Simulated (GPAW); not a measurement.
AlRh in GPAW: the effect of functional

The system is AlRh.

```
Rh Al
1.0
     2.97732    0.00000    0.00000
     0.00000    2.97732    0.00000
     0.00000    0.00000    2.97732
Rh Al
1 1
Direct
  0.50000 0.50000 0.50000
  0.00000 0.00000 0.00000
```

The cell comes from a database or a generator and needn't be the stable form of this composition.

Alike in all runs:

| Quantity | Value |
| --- | --- |
| Program | GPAW 26.7.0 |
| Task | band structure |
| Cutoff | 600 eV |
| Basis | pw |
| k mesh | 9 × 9 × 9 |
| Occupations | fermi-dirac, width 0.05 eV |
| Spin | no spin polarisation |

Problem. One run gave: pressure 2.6 GPa. Which functional did it use?
A. revPBE
B. RPBE
C. LDA
D. BLYP
E. r2SCAN

Solution. E.

| functional | potentials or basis | pressure (GPa) |
| --- | --- | --- |
| LDA | the program's PAW data sets (release 1.2.1) made for this functional | -4.5 |
| PBEsol | PAW data sets generated in the run's folder for this functional | 0.7 |
| RPBE | the program's PAW data sets (release 1.2.1) made for this functional | 10.5 |
| revPBE | the program's PAW data sets (release 1.2.1) made for this functional | 9.5 |
| BLYP | PAW data sets generated in the run's folder for this functional | 12.8 |
| r2SCAN | GPAW PAW data sets (gpaw-data 1.2.1) | 2.6 |

Caveats: the PAW data sets were made with another functional, which shifts forces and pressure a little (some runs).

Runs at the PBE level aren't shown here.

Wall time of the runs with 2 atoms in the input: LDA band structure, 35 s; revPBE band structure, 38 s; RPBE band structure, 38 s; PBEsol band structure, 39 s; BLYP band structure, 51 s; r2SCAN band structure, 94 s. They ran on one thread of Arm Neoverse V1. This isn't a like-for-like benchmark. The hosts were shared with other jobs.
